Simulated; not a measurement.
Input and command of a calculation (plane waves; scalar-relativistic PAW potentials unless the input names others):

```yaml
crystal:
  lattice:
    - [0.0, -3.5010810929, 3.5010810929]
    - [3.5010810929, -3.5010810929, 0.0]
    - [3.5010810929, 0.0, 3.5010810929]
  atoms:
    - { symbol: Zr, position: [0.0, 0.0, 0.0] }
    - { symbol: Zr, position: [0.25, 0.25, 0.25] }
    - { symbol: Ti, position: [0.5, 0.5, 0.5] }
    - { symbol: Zr, position: [0.75, 0.75, 0.75] }
basis:
  ecutwfc: 420
kpoints:
  mp_grid: { grid: [10, 10, 10] }
hamiltonian:
  xc: pbe
scf:
  occupations: { method: fermi_dirac, width: 1.0 }
  max_iter: 60
output:
  forces: true
  eigenvalues: true
  stress: true
```

```bash
dft run input.yaml --threads 1 --pin off --max-ram 2560MiB --backend cpu --events-out ev --progress --plain --runs-dir out
```

Abridged log:
```
Basis set: ecut = 420 eV, 1687 PW (Γ), exchange–correlation on 72×72×72 points (8 copies of the dense FFT grid, shifted against one another)
Bands: 44, of which v1, the nominal top of the filled ones, is band 24 counted from 1 (23 counted from 0)
Symmetry: 48 space group operations
k-points: 47 of 1000
SCF iter   1: F=—  HF=-15059.939474 eV  |F-HF|=—  |Δ(HF+E_count)|=         —  Δρ=2.80e-2  dr2=1.09e0  ethr=1.77e-3  ⟨swp⟩=5.3  Hψ=7441  notcnv=0
SCF iter   2: F=—  HF=-15059.844535 eV  |F-HF|=—  |Δ(HF+E_count)|=   9.49e-2  Δρ=1.48e-2  dr2=3.20e-1  ethr=1.77e-3  ⟨swp⟩=1.0  Hψ=2444  notcnv=0
SCF iter   3: F=—  HF=-15059.803575 eV  |F-HF|=—  |Δ(HF+E_count)|=   4.10e-2  Δρ=1.94e-3  dr2=4.83e-3  ethr=6.67e-4  ⟨swp⟩=1.0  Hψ=2068  notcnv=0
SCF iter   4: F=—  HF=-15059.803358 eV  |F-HF|=—  |Δ(HF+E_count)|=   2.17e-4  Δρ=3.90e-4  dr2=1.24e-4  ethr=1.01e-5  ⟨swp⟩=2.1  Hψ=2597  notcnv=0
SCF iter   5: F=—  HF=-15059.803371 eV  |F-HF|=—  |Δ(HF+E_count)|=   1.36e-5  Δρ=5.84e-5  dr2=2.73e-6  ethr=2.58e-7  ⟨swp⟩=1.0  Hψ=2069  notcnv=0
SCF iter   6: F=—  HF=-15059.803375 eV  |F-HF|=—  |Δ(HF+E_count)|=   3.82e-6  Δρ=6.44e-6  dr2=4.18e-8  ethr=2.08e-10  ⟨swp⟩=4.0  Hψ=8121  notcnv=0
SCF iter   7: F=-15059.803375 eV  HF=-15059.803375 eV  |F-HF|=1.93e-9  |Δ(HF+E_count)|=   3.04e-9  Δρ=1.28e-6  dr2=3.03e-9  ethr=8.70e-11  ⟨swp⟩=2.0  Hψ=5728  notcnv=0
the search or the solves at the SCF's close seem to have found levels that the self-consistency loop had missed (the run counts 1). By its estimate they hold 1.07e-6 electrons. The energies and the density leave them out; if the run goes on with those levels, later outputs use occupations computed again with them
SCF 1 converged in 7 iterations: F = -15059.803375 eV  dr2 = 3.03e-9
SCF converged after 7 iterations
Free energy (F): -15059.803375 eV
Harris-Foulkes:  -15059.803375 eV  (|F-HF|=1.93e-9)
Internal energy: -15044.286787 eV  (E = F + TS)
E sigma→0 (E₀):  -15052.045081 eV
Entropy (-TS):   -15.516588 eV (-3879.147 meV/atom)
Fermi energy:    13.995317 eV
--- Forces (eV/Å), atoms counted from 1 ---
  atom   1  Zr     0.00000000     0.00000000     0.00000000
  atom   2  Zr     0.00000000     0.00000000     0.00000000
  atom   3  Ti     0.00000000     0.00000000     0.00000000
  atom   4  Zr     0.00000000     0.00000000     0.00000000
--- Stress (GPa, compression-positive) ---
       13.110355       0.000000       0.000000
        0.000000      13.110355       0.000000
        0.000000       0.000000      13.110355
  P = ⅓ Tr σ = 13.1104 GPa (131.104 kbar)
```

What should be changed?

The fault is a smearing of electronvolts (scf.occupations: {"method": "gaussian", "width": 0.1} → {"method": "fermi_dirac", "width": 1.0}, the first being the value of the sound run). Setting it back cures it. The run converged all the same, with an energy at zero smearing 339 meV/atom below the reference's, pressure 13.11 GPa, largest force 0.000 eV/Å, no gap on the mesh, so convergence alone doesn't show that an input is right. A reference run on usual settings, whose relaxation ended at this geometry, converged, and the end of its own relaxation has pressure 0.00 GPa, largest force 0.000 eV/Å, no gap on the mesh.

It took 12 s on 1 thread of Arm Neoverse V2 (shared host), peak memory 0.44 GiB.